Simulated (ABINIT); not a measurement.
GeS2:

```
CELL_PARAMETERS angstrom
3.48735 0.00000 0.00000
0.00000 3.48735 0.00000
0.00000 0.00000 11.38043
ATOMIC_POSITIONS crystal
Ge 0.50000 0.50000 0.00000
Ge 0.00000 0.00000 0.50000
S 0.50000 0.00000 0.12346
S 0.50000 0.00000 0.62346
S 0.00000 0.50000 0.37654
S 0.00000 0.50000 0.87654
```

Measurements of this composition are mostly on another form, of space group No. 14.

Base run:

```yaml
Program: ABINIT 10.8.3 (patched build)
Functional: PBEsol
Potentials_or_basis: JTH PAW PBE v2.0
Cutoff: 599 eV
k_mesh: 8 × 8 × 3
Occupations: fermi-dirac, width 0.05 eV
Spin: no spin polarisation
```

Its results: band gap on the k mesh 1.03 eV, indirect (least direct gap 1.28 eV); pressure -0.2 GPa; largest force 0.170 eV/Å.

Problem. The run is repeated on the same cell with these changes: functional from PBEsol to LDA; potentials or basis from JTH PAW PBE v2.0 to JTH PAW LDA v2.0. What comes out?

Solution. Band gap on the k mesh 0.89 eV, indirect (least direct gap 1.14 eV); pressure -2.0 GPa; largest force 0.054 eV/Å.

Caveats: the PAW data sets were made with another functional, which shifts forces and pressure a little (some runs); this functional lacks dispersion, which binds the layers, so the pressure and a relaxed spacing across them are unreliable (some runs).

Wall time of the runs with 6 atoms in the input: LDA band structure, 10 min; PBEsol band structure, 11 min. They ran on one thread of Arm Neoverse V2. Launch command: `abinit run.abi > log 2>&1`. The times give a sense of scale, and aren't a controlled comparison. The hosts were shared, so the times are rough.
